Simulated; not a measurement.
The system is NbAs2.

```
Nb As
1.0
     4.68400   -1.69800    0.00000
     4.68400    1.69800    0.00000
    -3.83093    0.00000    6.79326
Nb As
2 4
Direct
  0.84260 0.84260 0.80350
  0.15740 0.15740 0.19650
  0.14000 0.14000 0.52800
  0.86000 0.86000 0.47200
  0.59410 0.59410 0.89160
  0.40590 0.40590 0.10840
```

Base run:

- Program: an electronic-structure code
- Functional: PBEsol
- Potentials or basis: built-in PAW
- Cutoff: 420 eV
- Density cutoff: 1680 eV
- k mesh: 9 × 9 × 4
- Occupations: fermi-dirac, width 0.05 eV
- Spin: no spin polarisation

Its results: band gap on the k mesh none (metal or under the smearing width); pressure -2.4 GPa; largest force 0.195 eV/Å.

**Question.** After a change of settings the same cell gave: band gap on the k mesh none (metal or under the smearing width); pressure -5.0 GPa; largest force 0.227 eV/Å. Which change was it?
A. spin from no spin polarisation to spin-orbit coupling, no magnetisation; potential files from those of the base run to others of the same set
B. functional from PBEsol to r2SCAN; cutoff from 420 eV to 500 eV; density cutoff from 1680 eV to 2000 eV
C. k mesh from 9 × 9 × 4 to 8 × 8 × 4
D. functional from PBEsol to LDA

**Answer.** D.

LDA binds more tightly than PBEsol, so the same cell stands under less pressure.

Caveats: the PAW data sets come from PBE, with cores solved anew for the run's functional, which leaves a small shift of forces and pressure; the density of states is complete only up to the lowest level of the last band computed.

Not every run made on this cell is shown here.

Cost: 14 timed runs behind this (inputs of 6 atoms) took 18 s to 7.1 min of wall time each (median 24 s), on 2 threads of various AMD EPYC and Arm Neoverse processors, plus one NVIDIA H100 GPU for 2 of the runs. Of these: PBEsol band structure with spin-orbit coupling, 7.1 min on 2 threads. The hosts were shared with other jobs. The program was a development build.
